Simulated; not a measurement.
# HfRu on a mismatched substrate

The calculation used DFT PBE, scalar-relativistic, plane waves, PAW. (420 eV cutoff, 14×14×14 k-mesh, Gaussian smearing of 0.10 eV, no spin polarisation)

Reference structure (relaxed):

```xyz
2
Lattice="3.2482 0.0000 0.0000 0.0000 3.2482 0.0000 0.0000 0.0000 3.2482" Properties=species:S:1:pos:R:3 pbc="T T T"
Hf    0.0000    0.0000    0.0000
Ru    1.6241    1.6241    1.6241
```

The a-b plane is strained alike in both directions, as on a substrate, while c and the atoms relax within the symmetry that the strain leaves. Stress is positive in compression; energies are free energies at the smearing used, per atom. In a metal the modulus and the response of c depend on the k mesh and the smearing, and in simple metals such as Al they can be off by tens of per cent.

Spin–orbit coupling is left out, which can shift energies with elements as heavy as these.

| strain (%) | c (Å) | σ in plane (GPa) | ΔE (meV/atom) |
| --- | --- | --- | --- |
| -3.0 | 3.3148 | 13.19 | 41.16 |
| -2.0 | 3.2901 | 8.63 | 17.96 |
| -1.0 | 3.2685 | 4.17 | 4.41 |
| +0.0 | 3.2482 | -0.02 | 0.00 |
| +1.0 | 3.2297 | -4.06 | 4.39 |
| +2.0 | 3.2129 | -7.91 | 17.34 |
| +3.0 | 3.1972 | -11.48 | 38.35 |

**Question.** Get the biaxial modulus twice, from the stresses and from the energies of the innermost pair.

**Answer.** From stress: M = −Δσ/Δε = (4.17 − (-4.06)) / 0.020 = 412 GPa. Two in-plane directions each store σε/2, so the energy density is Mε²: M = (mean ΔE)/(V ε²) = 4.40 meV / (17.135 Å³ × 0.010²) × 0.16022 GPa Å³/meV = 412 GPa. The two agree.

**Question.** How well does Mε², with M from the stresses, predict the outermost points?

**Answer.** 39.6 meV predicted against 41.2 computed at -3.0 %; 39.6 meV predicted against 38.4 computed at +3.0 %. The departures hold terms beyond second order and the noise of the energies.

**Question.** How does c respond, and up to what thickness can a film with 1 % or 2 % misfit stay coherent on a thick substrate?

**Answer.** c answers with ε_c = −0.60 ε. In an isotropic solid that ratio is 2ν/(1 − ν), so ν = r/(2 + r) = 0.23. A film of thickness h stores Mε²h per area, 41.2 mJ/m² per nm at 1 %. The Matthews–Blakeslee balance for pure edge misfit dislocations, h = b/(8πf(1 + ν)) × (ln(h/b) + 1), with b taken as the in-plane vector a = 3.25 Å, solved by iteration, gives 3.6 nm at f = 1 % and 1.2 nm at 2 %. This is an isotropic estimate in which the moduli cancel; the real Burgers vector, glide system, anisotropy and slow kinetics can shift it by a factor of a few, mostly upward.

Wall-clock times with 2 atoms in the input, where recorded: PBE single point, 3.4 s; PBE cell relaxation (6 runs), 63 to 69 s each. They ran on one thread (processor not recorded). Each time covers all that its run computed. The program was a development build.
